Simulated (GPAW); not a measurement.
Runs of GPAW 26.7.0 on TiB2. The structure is hexagonal, space group P6/mmm (No. 191). Conventional cell: a = 3.029 Å, b = 3.029 Å, c = 3.228 Å, α = 90.00°, β = 90.00°, γ = 120.00°. Ti (site symmetry 6/mmm) is surrounded by 12 B at 2.38 Å. Around B (site symmetry -6m2) lie 3 B at 1.75 Å. 

```tsv
task	level	potentials or basis	cell	k mesh	cutoff (eV)	maxiter	optimizer	fmax	max steps	convergence	gap on the mesh (eV)	pressure (GPa)	relaxed volume (Å³/atom)
single point	PBEsol	PAW data sets generated in the run's folder for this functional, pw	atoms moved at random, drawn with an rms of 0.05 Å	10 × 10 × 8	800	150	-	-	-	-	none	-4.0	-
relaxation of cell and atoms	PBEsol+D4	PAW data sets generated in the run's folder for this functional, pw	relaxed	7 × 7 × 6	800	150	BFGS	0.02 eV/Å	60	density=1e-05 forces=0.0001	none	-0.1	8.25
single point	PBEsol	PAW data sets generated in the run's folder for this functional, pw	as given	10 × 10 × 8	800	150	-	-	-	-	none	(a)	-
single point	PBE	GPAW PAW data sets (gpaw-data 1.2.1), pw	as given	8 × 8 × 7	600	120	-	-	-	default	none	0.3	-
relaxation of cell and atoms	PBEsol	PAW data sets generated in the run's folder for this functional, pw	relaxed	7 × 7 × 6	800	150	BFGS	0.02 eV/Å	60	density=1e-05 forces=0.0001	none	0.0	8.39
```

Alike in all rows: no spin polarisation; smearing fermi-dirac 0.05 eV.

Q: Fill in the values left out.

A: (a) -4.6.

Caveats: the real-space grid changes only in steps as the cell moves (some runs); pairwise dispersion overbinds metals, which lowers pressure and volume (some runs); the cutoff is short for stress and forces, so pressures can be off by a GPa or more (some runs).

A gap of «none» marks a metal or a gap under the smearing width.

Wall times with 3 atoms in the input: PBE single point, 35 s; PBEsol cell relaxation, 35 s; PBEsol+D4 cell relaxation, 81 s; PBEsol single point (2 runs), 69 s to 3.4 min each. They ran on one thread of various Intel Xeon processors. The times give a sense of scale, and aren't a controlled comparison. The hosts were shared, so the times are rough.
